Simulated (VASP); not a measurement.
# Ti2O (P-3m1) in VASP: a series of runs

Runs on Ti2O. Level: PBE. Tasks: single point.

Everything below comes from runs of VASP 6.6.1. Logs are shortened: lines on timing, memory, paths and dates and some standing lists are left out, and cuts for length are marked.

### 1 The crystal as given

The structure is trigonal, space group P-3m1 (No. 164). The conventional cell has a = 2.919 Å, b = 2.919 Å, c = 4.713 Å, α = 90.00°, β = 90.00°, γ = 120.00°. Ti (site symmetry 3m) has 3 O at 2.14 Å as nearest neighbours. O (site symmetry -3m) has 6 Ti at 2.14 Å as nearest neighbours.

### 2 Single point, PBE

File INCAR:

```
ADDGRID = F ; ALGO = Normal
EDIFF = 1E-6 ; ENCUT = 900
GGA = PE ; ISIF = 2
ISMEAR = 0 ; LASPH = T
LCHARG = F ; LREAL = F
LWAVE = F ; NELM = 100
PREC = Low ; SIGMA = 0.05
```

File KPOINTS:

```
k-points
0
Gamma
  8 8 4
```

File POSCAR:

```
Ti2O
1.0
    2.9194000000      0.0000000000      0.0000000000
   -1.4597000000      2.5282745638      0.0000000000
    0.0000000000      0.0000000000      4.7130000000
Ti O
2 1
Direct
    0.3122740000      0.6520910000      0.7058380000
    0.6844540000      0.3305170000      0.2873400000
   -0.0178690000     -0.0046390000      0.0063140000
```

Potentials or basis: VASP PAW PBE potentials, release 64 (Ti_sv, O_h).

Command:

```sh
$ cat potpaw_PBE.64/Ti_sv/POTCAR potpaw_PBE.64/O_h/POTCAR > POTCAR
$ mpirun -np 1 vasp_std > vasp.out
```

OUTCAR:

```text
EDIFF = 1E-6
   ENCUT = 900
   GGA = PE
   ISIF = 2
   ISMEAR = 0
   LASPH = T
   LREAL = F
   NELM = 100
   PREC = Low

 Found    132 irreducible k-points:

 Following reciprocal coordinates:
            Coordinates               Weight
  0.000000  0.000000  0.000000      1.000000
  0.125000  0.000000  0.000000      2.000000
  0.000000  0.125000  0.000000      2.000000
 -0.125000  0.125000  0.000000      2.000000
  0.250000  0.000000  0.000000      2.000000
  0.000000  0.250000  0.000000      2.000000
   k-points           NKPTS =    132   k-points in BZ     NKDIM =    132   number of bands    NBANDS=     19
   number of dos      NEDOS =    301   number of ions     NIONS =      3
   total plane-waves  NPLWV =  20736
   dimension x,y,z NGX =    24 NGY =   24 NGZ =   36
   dimension x,y,z NGXF=    28 NGYF=   28 NGZF=   48
   ions per type =               2   1
   NGX,Y,Z   is equivalent  to a cutoff of  13.67, 13.67, 12.70 a.u.
   NGXF,Y,Z  is equivalent  to a cutoff of  15.94, 15.94, 16.93 a.u.
 SYSTEM =  unknown system
   PREC   = low       normal or accurate (medium, high low for compatibility)
   ISTART =      0    job   : 0-new  1-cont  2-samecut
   ICHARG =      2    charge: 1-file 2-atom 10-const
   ISPIN  =      1    spin polarized calculation?
   LNONCOLLINEAR =      F non collinear calculations
   LSORBIT =      F    spin-orbit coupling
   LASPH  =      T    aspherical Exc in radial PAW
   ENCUT  =  900.0 eV  66.15 Ry    8.13 a.u.   7.14  7.14 11.53*2*pi/ulx,y,z
   NELM   =    100;   NELMIN=  2; NELMDL= -5     # of ELM steps
   EDIFF  = 0.1E-05   stopping-criterion for ELM
[... 12 lines left out ...]
   EMIN   =  10.00;   EMAX   =-10.00  energy-range for DOS
   EFERMI =   0.00;   METHOD = LEGACY
   ISMEAR =     0;   SIGMA  =   0.05  broadening in eV -4-tet -1-fermi 0-gaus
   EFERMI_NEDOS =   21; number of points for ismear=-14 and -15
   IALGO  =     38    algorithm
[... 12 lines left out ...]
   LRPA    =     F    only Hartree local field effects (RPA)
 non-spin polarized calculation
 Gauss-broadening in eV      SIGMA  =   0.05
  energy-cutoff  :      900.00
  volume of cell :       34.79
 maximum number of plane-waves:      2156
   NGX = 15   NGY = 15   NGZ = 23

 number of electron      29.9999985 magnetization

 Free energy of the ion-electron system (eV)
  ---------------------------------------------------
  ext. energy  EPLUGINS =         0.00000000
  ---------------------------------------------------
  free energy    TOTEN  =       -25.68885531 eV

  energy without entropy =      -25.68802644  energy(sigma->0) =      -25.68844088

 E-fermi :  10.7238     XC(G=0): -12.5039

 val. band max:       10.6931970070   @ k =   0.3750   0.0000   0.5000
 cond. band min:      10.7259626110   @ k =   0.0000   0.3750   0.5000
 fundamental gap:      0.0327656040
 Fermi energy:        10.7238351799

 k-point     1 :       0.0000    0.0000    0.0000
  band No.  band energies     occupation
      1     -46.5497      2.00000
      2     -46.3121      2.00000
      3     -23.3052      2.00000
      4     -22.5087      2.00000
      5     -22.4631      2.00000
      6     -22.3519      2.00000
[... 11 lines left out ...]
     18      11.3626      0.00000
     19      11.4609      0.00000

 k-point     2 :       0.1250    0.0000    0.0000
  band No.  band energies     occupation
      1     -46.5291      2.00000
      2     -46.3090      2.00000
      3     -23.2592      2.00000
      4     -22.6206      2.00000
      5     -22.4975      2.00000
      6     -22.3959      2.00000
[... 11 lines left out ...]
     18      11.5242      0.00000
     19      11.8770      0.00000

 k-point     3 :       0.0000    0.1250    0.0000
  band No.  band energies     occupation
      1     -46.5302      2.00000
      2     -46.3078      2.00000
      3     -23.2616      2.00000
      4     -22.5997      2.00000
      5     -22.5161      2.00000
      6     -22.4083      2.00000
[... 11 lines left out ...]
     18      11.7474      0.00000
     19      11.8094      0.00000

 k-point     4 :      -0.1250    0.1250    0.0000
  band No.  band energies     occupation
      1     -46.5306      2.00000
      2     -46.3074      2.00000
      3     -23.2625      2.00000
      4     -22.5914      2.00000
      5     -22.5248      2.00000
      6     -22.4123      2.00000
[... 11 lines left out ...]
     18      11.7272      0.00000
     19      11.8108      0.00000

 k-point     5 :       0.2500    0.0000    0.0000
  band No.  band energies     occupation
      1     -46.4756      2.00000
      2     -46.3052      2.00000
      3     -23.1483      2.00000
      4     -22.8373      2.00000
      5     -22.5743      2.00000
      6     -22.5677      2.00000
[... 11 lines left out ...]
     18      12.1554      0.00000
     19      12.4143      0.00000

 k-point     6 :       0.0000    0.2500    0.0000
  band No.  band energies     occupation
      1     -46.4805      2.00000
      2     -46.3001      2.00000
      3     -23.1572      2.00000
      4     -22.8212      2.00000
      5     -22.5861      2.00000
      6     -22.5768      2.00000
[... 11 lines left out ...]
     18      12.2881      0.00000
     19      12.4794      0.00000

 [... further k-points ...]
[... 5 lines left out ...]
  --------------------------------------------------------------------------------------
  -------------------------------------------------------------------------------------
  Total        2.1244112      1.9100125      4.5850994      0.1621252      0.1105765      0.0409038
  in kB       97.8439290     87.9693752    211.1757563      7.4669924      5.0928180      1.8839065
  external PRESSURE =     132.3296868 kB  Pullay stress =       0.0000000 kB

 VOLUME and BASIS-vectors are now :
 -----------------------------------------------------------------------------
  energy-cutoff  :      900.00
  volume of cell :       34.79
      direct lattice vectors                 reciprocal lattice vectors
     2.919400000  0.000000000  0.000000000     0.342536138  0.197763331  0.000000000
    -1.459700000  2.528274564  0.000000000     0.000000000  0.395526662  0.000000000
     0.000000000  0.000000000  4.713000000     0.000000000  0.000000000  0.212179079

 POSITION                                       TOTAL-FORCE (eV/Angst)
 -----------------------------------------------------------------------------------
     -0.04020      1.64867      3.32661         0.179015      0.154251      2.795012
      1.51574      0.83564      1.35423        -0.536792     -0.048206     -2.227007
      1.41430      2.51655      0.02976         0.357777     -0.106045     -0.568005
 -----------------------------------------------------------------------------------
    total drift:                                0.001371      0.002104      0.007791

  FREE ENERGIE OF THE ION-ELECTRON SYSTEM (eV)
  ---------------------------------------------------
  free  energy   TOTEN  =       -25.6888553122 eV

  energy  without entropy=      -25.6880264401  energy(sigma->0) =      -25.68844088
```

Wall time 43 s (1 thread of Intel Xeon 6975P-C (Granite Rapids), shared host); peak memory 0.26 GiB.

These settings aren't checked as converged: the numbers below hold their error.

Results:

```yaml
Free_energy: -25.6889 eV
Pressure: 13.2 GPa
Largest_force: 2.805 eV/Å
Band_gap_on_the_k_mesh: none (metal or under the smearing width)
```

Caveat: the cutoff is under 1.25 times the usual one of these potentials, so pressure, stress and relaxed cells hold a basis-set (Pulay) error; semilocal functionals often make such compounds metallic where correlation or magnetic order opens a gap, which also shifts bond lengths.

### 3 Single point, PBE

Changes to INCAR since step 2:

```diff
@@ -6,2 +6,2 @@
 LWAVE = F ; NELM = 100
-PREC = Low ; SIGMA = 0.05
+PREC = Normal ; SIGMA = 0.05
```

KPOINTS is that of step 2.

File POSCAR:

```
Ti2O
1.0
    2.9194000000      0.0000000000      0.0000000000
   -1.4597000000      2.5282745638      0.0000000000
    0.0000000000      0.0000000000      4.7130000000
Ti O
2 1
Direct
    0.3333333333      0.6666666667      0.7212600000
    0.6666666667      0.3333333333      0.2787400000
    0.0000000000      0.0000000000      0.0000000000
```

Potentials or basis: VASP PAW PBE potentials, release 64 (Ti_sv, O_h).

Command:

```sh
$ cat potpaw_PBE.64/Ti_sv/POTCAR potpaw_PBE.64/O_h/POTCAR > POTCAR
$ mpirun -np 1 vasp_std > vasp.out
```

OUTCAR:

```text
EDIFF = 1E-6
   ENCUT = 900
   GGA = PE
   ISIF = 2
   ISMEAR = 0
   LASPH = T
   LREAL = F
   NELM = 100
   PREC = Normal

 Found     35 irreducible k-points:

 Following reciprocal coordinates:
            Coordinates               Weight
  0.000000  0.000000  0.000000      1.000000
  0.125000  0.000000  0.000000      6.000000
  0.250000  0.000000  0.000000      6.000000
  0.375000  0.000000  0.000000      6.000000
  0.500000  0.000000  0.000000      3.000000
  0.125000  0.125000  0.000000      6.000000
   k-points           NKPTS =     35   k-points in BZ     NKDIM =     35   number of bands    NBANDS=     19
   number of dos      NEDOS =    301   number of ions     NIONS =      3
   total plane-waves  NPLWV =  20736
   dimension x,y,z NGX =    24 NGY =   24 NGZ =   36
   dimension x,y,z NGXF=    48 NGYF=   48 NGZF=   72
   ions per type =               2   1
   NGX,Y,Z   is equivalent  to a cutoff of  13.67, 13.67, 12.70 a.u.
   NGXF,Y,Z  is equivalent  to a cutoff of  27.33, 27.33, 25.40 a.u.
 SYSTEM =  unknown system
   PREC   = normal    normal or accurate (medium, high low for compatibility)
   ISTART =      0    job   : 0-new  1-cont  2-samecut
   ICHARG =      2    charge: 1-file 2-atom 10-const
   ISPIN  =      1    spin polarized calculation?
   LNONCOLLINEAR =      F non collinear calculations
   LSORBIT =      F    spin-orbit coupling
   LASPH  =      T    aspherical Exc in radial PAW
   ENCUT  =  900.0 eV  66.15 Ry    8.13 a.u.   7.14  7.14 11.53*2*pi/ulx,y,z
   NELM   =    100;   NELMIN=  2; NELMDL= -5     # of ELM steps
   EDIFF  = 0.1E-05   stopping-criterion for ELM
[... 12 lines left out ...]
   EMIN   =  10.00;   EMAX   =-10.00  energy-range for DOS
   EFERMI =   0.00;   METHOD = LEGACY
   ISMEAR =     0;   SIGMA  =   0.05  broadening in eV -4-tet -1-fermi 0-gaus
   EFERMI_NEDOS =   21; number of points for ismear=-14 and -15
   IALGO  =     38    algorithm
[... 12 lines left out ...]
   LRPA    =     F    only Hartree local field effects (RPA)
 non-spin polarized calculation
 Gauss-broadening in eV      SIGMA  =   0.05
  energy-cutoff  :      900.00
  volume of cell :       34.79
 maximum number of plane-waves:      2156
   NGX = 15   NGY = 15   NGZ = 23

 number of electron      29.9999992 magnetization

 Free energy of the ion-electron system (eV)
  ---------------------------------------------------
  ext. energy  EPLUGINS =         0.00000000
  ---------------------------------------------------
  free energy    TOTEN  =       -25.92862127 eV

  energy without entropy =      -25.92686798  energy(sigma->0) =      -25.92774462

 E-fermi :  10.7116     XC(G=0): -12.5217

 val. band max:       10.7013477715   @ k =   0.3750   0.1250   0.5000
 cond. band min:      10.7585395363   @ k =   0.0000   0.0000   0.5000
 fundamental gap:      0.0571917648
 Fermi energy:        10.7115987185

 k-point     1 :       0.0000    0.0000    0.0000
  band No.  band energies     occupation
      1     -46.5070      2.00000
      2     -46.3265      2.00000
      3     -23.2327      2.00000
      4     -22.4596      2.00000
      5     -22.4596      2.00000
      6     -22.3471      2.00000
[... 11 lines left out ...]
     18      11.5964      0.00000
     19      11.5964      0.00000

 k-point     2 :       0.1250    0.0000    0.0000
  band No.  band energies     occupation
      1     -46.4889      2.00000
      2     -46.3206      2.00000
      3     -23.1853      2.00000
      4     -22.5605      2.00000
      5     -22.4878      2.00000
      6     -22.4232      2.00000
[... 11 lines left out ...]
     18      11.6735      0.00000
     19      11.9450      0.00000

 k-point     3 :       0.2500    0.0000    0.0000
  band No.  band energies     occupation
      1     -46.4429      2.00000
      2     -46.3086      2.00000
      3     -23.0645      2.00000
      4     -22.7758      2.00000
      5     -22.6139      2.00000
      6     -22.5509      2.00000
[... 11 lines left out ...]
     18      12.3461      0.00000
     19      12.4354      0.00000

 k-point     4 :       0.3750    0.0000    0.0000
  band No.  band energies     occupation
      1     -46.3904      2.00000
      2     -46.3027      2.00000
      3     -22.9897      2.00000
      4     -22.9568      2.00000
      5     -22.7329      2.00000
      6     -22.6099      2.00000
[... 11 lines left out ...]
     18      13.1982      0.00000
     19      13.2082      0.00000

 k-point     5 :       0.5000    0.0000    0.0000
  band No.  band energies     occupation
      1     -46.3635      2.00000
      2     -46.3053      2.00000
      3     -23.0772      2.00000
      4     -22.9606      2.00000
      5     -22.6927      2.00000
      6     -22.6334      2.00000
[... 11 lines left out ...]
     18      13.6303      0.00000
     19      13.7296      0.00000

 k-point     6 :       0.1250    0.1250    0.0000
  band No.  band energies     occupation
      1     -46.4568      2.00000
      2     -46.3117      2.00000
      3     -23.1005      2.00000
      4     -22.6814      2.00000
      5     -22.6295      2.00000
      6     -22.4791      2.00000
[... 11 lines left out ...]
     18      12.1043      0.00000
     19      12.3358      0.00000

 [... further k-points ...]
[... 5 lines left out ...]
  --------------------------------------------------------------------------------------
  -------------------------------------------------------------------------------------
  Total        2.1945087      2.1945087      3.3909400      0.0000000      0.0000000      0.0000000
  in kB      101.0724075    101.0724075    156.1764005      0.0000000      0.0000000      0.0000000
  external PRESSURE =     119.4404052 kB  Pullay stress =       0.0000000 kB

 VOLUME and BASIS-vectors are now :
 -----------------------------------------------------------------------------
  energy-cutoff  :      900.00
  volume of cell :       34.79
      direct lattice vectors                 reciprocal lattice vectors
     2.919400000  0.000000000  0.000000000     0.342536138  0.197763331  0.000000000
    -1.459700000  2.528274564  0.000000000     0.000000000  0.395526662  0.000000000
     0.000000000  0.000000000  4.713000000     0.000000000  0.000000000  0.212179079

 POSITION                                       TOTAL-FORCE (eV/Angst)
 -----------------------------------------------------------------------------------
     -0.00000      1.68552      3.39930         0.000000     -0.000000      1.076187
      1.45970      0.84276      1.31370        -0.000000      0.000000     -1.076187
      0.00000      0.00000      0.00000         0.000000      0.000000      0.000000
 -----------------------------------------------------------------------------------
    total drift:                               -0.000000      0.000000      0.000000

  FREE ENERGIE OF THE ION-ELECTRON SYSTEM (eV)
  ---------------------------------------------------
  free  energy   TOTEN  =       -25.9286212651 eV

  energy  without entropy=      -25.9268679818  energy(sigma->0) =      -25.92774462
```

stdout:

```text
POSCAR found type information on POSCAR TiO
 POSCAR found :  2 types and       3 ions
 scaLAPACK will be used
 LDA part: xc-table for (Slater+PW92), standard interpolation
 POSCAR, INCAR and KPOINTS ok, starting setup
 FFT: planning ... GRIDC
 FFT: planning ... GRID_SOFT
 FFT: planning ... GRID
 WAVECAR not read
 entering main loop
```

It took 12 s on 1 thread of Intel Xeon 6975P-C (Granite Rapids), shared host; peak memory 0.18 GiB.

These settings aren't checked as converged: the numbers below hold their error.

Results:

| Property | Result |
| --- | --- |
| Free energy | -25.9286 eV |
| Pressure | 11.9 GPa |
| Largest force | 1.076 eV/Å |
| Band gap on the k mesh | none (metal or under the smearing width) |

Caveat: the cutoff is under 1.25 times the usual one of these potentials, so pressure, stress and relaxed cells hold a basis-set (Pulay) error; semilocal functionals often make such compounds metallic where correlation or magnetic order opens a gap, which also shifts bond lengths; forces of over 1 eV/Å show positions far from the minimum, so gaps and moduli don't describe the material at rest.

### 4 The reference run

An earlier run on the cell as given: functional PBE; potentials or basis VASP PAW PBE potentials, release 64 (Ti_sv, O); cutoff 520 eV; k mesh 10 × 10 × 6; occupations fermi-dirac, width 0.05 eV; no spin polarisation.

* Pressure: 12.1 GPa
* Largest force: 1.061 eV/Å
* Band gap on the k mesh: none (metal or under the smearing width)
